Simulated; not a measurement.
CaAs2Pd2:

```xyz
5
Lattice="-2.1549 2.1549 5.1134 2.1549 -2.1549 5.1134 2.1549 2.1549 -5.1134" Properties=species:S:1:pos:R:3 pbc="T T T"
Pd    2.1549    0.0000    2.5567
Pd    0.0000    2.1549    2.5567
As    0.0000    0.0000    6.3432
As    0.0000    0.0000    3.8836
Ca    0.0000    0.0000    0.0000
```

The cell is a database's computed one.

| Quantity | Value |
| --- | --- |
| Program | unnamed code |
| Task | single point |
| Functional | PBE |
| Potentials or basis | built-in PAW |
| Cutoff | 420 eV (not typed: the program's choice for these potentials) |
| k mesh | 9 × 9 × 9 |
| Occupations | fermi-dirac, width 0.05 eV |
| Spin | no spin polarisation |

On this cell: pressure 2.1 GPa; largest force under 0.003 eV/Å; band gap on the k mesh none (metal or under the smearing width).

The same run follows on a disturbed copy (atoms moved at random, drawn with an rms of 0.05 Å):

```
CELL_PARAMETERS angstrom
-2.15490 2.15490 5.11336
2.15490 -2.15490 5.11336
2.15490 2.15490 -5.11336
ATOMIC_POSITIONS crystal
Pd 0.25440 0.75243 0.49990
Pd 0.74910 0.24791 0.49061
As 0.61381 0.61113 0.98424
As 0.36500 0.38186 0.98337
Ca 0.99584 0.99714 0.00039
```

What does the disturbed cell give?

The energy (extrapolated to zero smearing) moves by +4.7 meV/atom; pressure 2.1 GPa; largest force 0.361 eV/Å; band gap on the k mesh none (metal or under the smearing width).

Forces on the atoms (eV/Å):
```
Pd   0.034 -0.118 -0.141
Pd  -0.074 -0.271 -0.171
As   0.127  0.146  0.204
As  -0.031  0.351 -0.082
Ca  -0.056 -0.107  0.190
```

Stress tensor (GPa, compression positive):
```
 1.90  0.04 -0.27
 0.04  2.03  0.30
-0.27  0.30  2.27
```

Cost: of two timed runs behind this (PBE single point; inputs of 5 atoms), the shorter took 2.8 s of wall time and the longer 22 s, on 2 threads of AMD EPYC 9B45 (Zen 5). Launch command: `dft run input.yaml --threads 2 --pin off --max-ram 5120MiB --backend cpu --events-out ev --progress --plain --runs-dir out`. The hosts were shared, and the program was a development build.
